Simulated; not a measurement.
A first try at relaxations under a series of pressures of PbO2, space group Fm-3m, using the Python package of the program (0.2.0).

Notebook, run cell by cell (the value of a cell's last expression is shown):

```python
import dft as az
import numpy as np
import pandas as pd
```

```python
def edges_and_angles(cell):
    cell = np.asarray(cell)
    a, b, c = np.linalg.norm(cell, axis=1)
    cosines = cell[1] @ cell[2] / (b * c), cell[0] @ cell[2] / (a * c), cell[0] @ cell[1] / (a * b)
    return (a, b, c, *np.degrees(np.arccos(cosines)))
```

```python
vectors = np.array([
    [0.0, 2.57, 2.57],
    [2.57, 0.0, 2.57],
    [2.57, 2.57, 0.0],
])
xtal = (
    az.Lattice.of(vectors)
    .atom("Pb", [0.0, 0.0, 0.0])
    .atom("O", [0.25, 0.25, 0.25])
    .atom("O", [0.75, 0.75, 0.75])
)
```

```python
xtal.resolved().sites[-1]
```

    Site(symbol='O', position=(0.75, 0.75, 0.75), moment=None, axis=None, held=None, saved=None)

```python
model = xtal.calculation()
model = model.functional("LDA")
model = model.pseudopotentials("paw")
model = model.kpoints(6, center="gamma")
model = model.occupations(az.OccupationsMethod.FIXED)
```

```python
rows = []
for pressure in [0, 5, 10, 20]:
    done = model.relax(cell=True, pressure=pressure, force_tolerance=0.03).run()
    cell = done.lattice.cell_ang
    n_atoms = len(done.lattice.sites)
    volume = abs(np.linalg.det(cell)) / n_atoms
    enthalpy = done.report["free_energy_ev"] / n_atoms + pressure * volume / 160.21766
    rows.append((pressure, volume, enthalpy, *edges_and_angles(cell)))
    print(f"{pressure} GPa done: {volume:.4f} A^3/atom")

table = pd.DataFrame(rows, columns=["P_GPa", "V_A3_atom", "H_eV_atom", "a", "b", "c", "alpha", "beta", "gamma"])
print(table.round(4).to_string(index=False))
p, v = np.array([row[0] for row in rows], float), np.array([row[1] for row in rows])
print("mean bulk modulus between rows (GPa):", np.round(-np.diff(p) / np.diff(np.log(v)), 1))
```

    DeckWarning: basis.ecutwfc = 420 eV, auto-derived from the records' recommended cutoffs: set by Pb (normal level)
    RunWarning: iter 1: σ=0 fill of 13 bands saw a band overlap (occupied 12.1815 eV > unoccupied 10.5909 eV) — on an unconverged iterate often a transient of an unconverged empty band; one that stands [...]
    RunWarning: a fill by count may have filled part of one level: at k-index 0 the highest filled band, 9.210655 eV, and the lowest empty band, 9.210655 eV, stand 0.000e0 eV apart, within the solve's [...]
    RunWarning: the bands overlap at the fill by count (13 filled at each k-point of a channel): the highest filled level, 10.591021 eV at k-index 15, stands 1.3804 eV over the lowest empty one, 9.210655 [...]
    0 GPa done: 12.2311 A^3/atom
    RunWarning: this SCF's forces and stress, whichever it reports, may be less accurate than they should be. Ahead of them the orbitals were solved, by the loop's own last solve, its closing phase or [...]
    5 GPa done: 11.8988 A^3/atom
    10 GPa done: 11.6157 A^3/atom
    20 GPa done: 11.1222 A^3/atom
     P_GPa  V_A3_atom  H_eV_atom      a      b      c  alpha  beta  gamma
         0    12.2311 -4236.7233 3.7299 3.7299 3.7299   60.0  60.0   60.0
         5    11.8988 -4236.3467 3.6958 3.6958 3.6958   60.0  60.0   60.0
        10    11.6157 -4235.9800 3.6663 3.6663 3.6663   60.0  60.0   60.0
        20    11.1222 -4235.2708 3.6136 3.6136 3.6136   60.0  60.0   60.0
    mean bulk modulus between rows (GPa): [181.5 207.6 230.4]

No error stopped it. What is wrong with the input all the same?

The fault: fixed occupations, though the bands overlap at this level of theory. The change:

```diff
--- before
+++ after
@@
 model = model.kpoints(6, center="gamma")
-model = model.occupations(az.OccupationsMethod.FIXED)
+model = model.occupations("fermi_dirac", width=0.05)
```

The cells in order, each with its output:

(earlier cells as before)

In [5]:
```python
model = xtal.calculation()
model = model.functional("LDA")
model = model.pseudopotentials("paw")
model = model.kpoints(6, center="gamma")
model = model.occupations("fermi_dirac", width=0.05)
```

In [6]:
```python
rows = []
for pressure in [0, 5, 10, 20]:
    done = model.relax(cell=True, pressure=pressure, force_tolerance=0.03).run()
    cell = done.lattice.cell_ang
    n_atoms = len(done.lattice.sites)
    volume = abs(np.linalg.det(cell)) / n_atoms
    enthalpy = done.report["free_energy_ev"] / n_atoms + pressure * volume / 160.21766
    rows.append((pressure, volume, enthalpy, *edges_and_angles(cell)))
    print(f"{pressure} GPa done: {volume:.4f} A^3/atom")

table = pd.DataFrame(rows, columns=["P_GPa", "V_A3_atom", "H_eV_atom", "a", "b", "c", "alpha", "beta", "gamma"])
print(table.round(4).to_string(index=False))
p, v = np.array([row[0] for row in rows], float), np.array([row[1] for row in rows])
print("mean bulk modulus between rows (GPa):", np.round(-np.diff(p) / np.diff(np.log(v)), 1))
```
```text
DeckWarning: basis.ecutwfc = 420 eV, auto-derived from the records' recommended cutoffs: set by Pb (normal level)
0 GPa done: 12.2229 A^3/atom
5 GPa done: 11.8922 A^3/atom
10 GPa done: 11.6102 A^3/atom
20 GPa done: 11.1398 A^3/atom
 P_GPa  V_A3_atom  H_eV_atom      a      b      c  alpha  beta  gamma
     0    12.2229 -4236.7280 3.7291 3.7291 3.7291   60.0  60.0   60.0
     5    11.8922 -4236.3517 3.6952 3.6952 3.6952   60.0  60.0   60.0
    10    11.6102 -4235.9852 3.6657 3.6657 3.6657   60.0  60.0   60.0
    20    11.1398 -4235.2758 3.6155 3.6155 3.6155   60.0  60.0   60.0
mean bulk modulus between rows (GPa): [182.3 208.3 241.8]
```

Absolute energies stand on the zero of these potentials, so only differences at equal settings mean something. At a fixed pressure a relaxation lowers the enthalpy F + PV, while F alone can rise. For a metal this k-point mesh is coarse: on a finer one energies can move by several to tens of meV an atom and pressures by half a GPa or more, differences at one mesh by less. Edges and angles are those of the cell as typed, here a primitive one, not of the conventional cell. Spin-orbit coupling, which matters for elements this heavy, is left out. The structure is a deposited one; some such entries were measured under pressure or heat, so a shift against it needn't be the functional's error alone. Warnings are shown shortened and without file and line. Symmetry holds the cell in this phase, whether or not it is the stable one at each pressure. Wall time of the script: 19 s on 1 thread of Arm Neoverse V1, on a shared host, peak memory 0.4 GiB.
